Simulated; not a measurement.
AlP with Te replacing P: gradients before and after relaxing the atoms

Start: a supercell of AlP (zinc blende type, F-43m) built from a COD entry (the entry's cell lengths or inner coordinates differ somewhat from later room-temperature determinations), with all atoms left at the host's positions.

```xyz
54
Lattice="0.0000 8.1765 8.1765 8.1765 0.0000 8.1765 8.1765 8.1765 0.0000" Properties=species:S:1:pos:R:3 pbc="T T T"
Al    0.0000    0.0000    0.0000
Al    2.7255    2.7255    0.0000
Al    5.4510    5.4510    0.0000
Al    2.7255    0.0000    2.7255
Al    5.4510    2.7255    2.7255
Al    8.1765    5.4510    2.7255
Al    5.4510    0.0000    5.4510
Al    8.1765    2.7255    5.4510
Al   10.9020    5.4510    5.4510
Al    0.0000    2.7255    2.7255
Al    2.7255    5.4510    2.7255
Al    5.4510    8.1765    2.7255
Al    2.7255    2.7255    5.4510
Al    5.4510    5.4510    5.4510
Al    8.1765    8.1765    5.4510
Al    5.4510    2.7255    8.1765
Al    8.1765    5.4510    8.1765
Al   10.9020    8.1765    8.1765
Al    0.0000    5.4510    5.4510
Al    2.7255    8.1765    5.4510
Al    5.4510   10.9020    5.4510
Al    2.7255    5.4510    8.1765
Al    5.4510    8.1765    8.1765
Al    8.1765   10.9020    8.1765
Al    5.4510    5.4510   10.9020
Al    8.1765    8.1765   10.9020
Al   10.9020   10.9020   10.9020
Te    1.3627    1.3627    1.3627
P     4.0883    4.0883    1.3627
P     6.8137    6.8137    1.3627
P     4.0883    1.3627    4.0883
P     6.8138    4.0883    4.0883
P     9.5393    6.8137    4.0883
P     6.8137    1.3627    6.8137
P     9.5393    4.0883    6.8137
P    12.2648    6.8137    6.8137
P     1.3627    4.0883    4.0883
P     4.0883    6.8138    4.0883
P     6.8137    9.5393    4.0883
P     4.0883    4.0883    6.8138
P     6.8138    6.8138    6.8138
P     9.5393    9.5393    6.8138
P     6.8137    4.0883    9.5393
P     9.5393    6.8138    9.5393
P    12.2648    9.5393    9.5393
P     1.3627    6.8137    6.8137
P     4.0883    9.5393    6.8137
P     6.8137   12.2648    6.8137
P     4.0883    6.8137    9.5393
P     6.8138    9.5393    9.5393
P     9.5393   12.2648    9.5393
P     6.8137    6.8137   12.2648
P     9.5393    9.5393   12.2648
P    12.2648   12.2648   12.2648
```

Atoms are numbered from 1 in the order listed; like atoms form one site, named after its first atom.

Method: Kohn–Sham DFT, PBE, plane waves and PAW, scalar-relativistic, collinear spin, 420 eV cutoff, Γ-centred 2×2×2 k-points, Fermi–Dirac smearing 0.01 eV. Start moments as typed (μB): 1 on each Te, none on the rest.

The largest force at the start is 3.9 eV/Å. Relaxing the ions at fixed cell moves them by 0.273 Å at most (atom 2, Al) and 0.077 Å rms.

| site | atom | moved (Å) | first shell before | first shell after | V_zz before (10²¹ V/m²) | η before |
| --- | --- | --- | --- | --- | --- | --- |
| Al1 | 1 | 0.273 | 1 Te at 2.36 Å, 3 P at 2.36 Å | 3 P at 2.32 Å, 1 Te at 2.63 Å | 0.95 | 0.00 |
| Al3 | 3 | 0.009 | 4 P at 2.36 Å | 4 P at 2.35–2.36 Å | -0.20 | 0.73 |
| Al5 | 5 | 0.017 | 4 P at 2.36 Å | 4 P at 2.35–2.36 Å | -0.11 | 0.66 |
| Al18 | 18 | 0.002 | 4 P at 2.36 Å | 4 P at 2.36 Å | 0.023 | 0.00 |
| Te | 28 | 0.000 | 4 Al at 2.36 Å | 4 Al at 2.63 Å | 0.00 | – |
| P29 | 29 | 0.041 | 4 Al at 2.36 Å | 4 Al at 2.32–2.36 Å | 1.02 | 0.08 |
| P32 | 32 | 0.002 | 4 Al at 2.36 Å | 4 Al at 2.35–2.36 Å | -0.21 | 0.00 |
| P36 | 36 | 0.003 | 4 Al at 2.36 Å | 4 Al at 2.36 Å | -0.22 | 0.00 |
| P42 | 42 | 0.006 | 4 Al at 2.36 Å | 4 Al at 2.35–2.36 Å | -0.083 | 0.06 |

Problem. How do the gradients change?

Solution. 

```tsv
site	atom	V_zz after	η after	change of V_zz
Al1	1	3.13	0.00	+2.18
Al3	3	-0.17	0.95	–
Al5	5	-0.28	0.48	-0.17
Al18	18	0.010	0.00	-0.01
Te	28	0.00	–	0.00
P29	29	0.72	0.55	–
P32	32	-0.046	0.00	+0.17
P36	36	-0.076	0.00	+0.15
P42	42	-0.064	0.71	+0.02
```

The largest change of V_zz along a kept axis is on Al1, from 0.95 to 3.13. Where |V_zz| stays above 0.1 and the axes keep their order, η moves most on Al5, from 0.66 to 0.48. On P29, Al3 the largest principal value lies along another axis in the second run, so the two V_zz can't be compared directly. Other sites without a gradient aren't listed.

The defect repeats with the cell of 54 atoms, so it feels its images: sites between two images don't show the values beside a lone defect, and zeros or small values of η there can come from the images' arrangement. The defect cell has no gap above 0.1 eV on its mesh, so the values can hang on the smearing and the k-mesh. Without spin–orbit coupling the gradients at and beside Te can be off by some per cent, at some sites by more. The run lost most of its start moments on Te; a state with other moments may lie lower.
Before: The neighbours have not yet relaxed around the defect (largest force 3.9 eV/Å), so the values at and beside it are those of a strained start, not of the defect in a real crystal.
After: The relaxation keeps the site symmetry -43m of the start, so the impurity can't leave its site; a distortion that would localise the partly filled state isn't explored.

Of two timed runs behind this (inputs of 54 atoms), the shorter needed 41 s of wall time and the longer 2.1 min, on 4 threads of Arm Neoverse V2. Launch command: `dft run input.yaml --threads 4 --pin off --max-ram 8192MiB --backend cpu --events-out ev --progress --plain --runs-dir out`. The machines were shared, so the times are rough. The program was a development build.
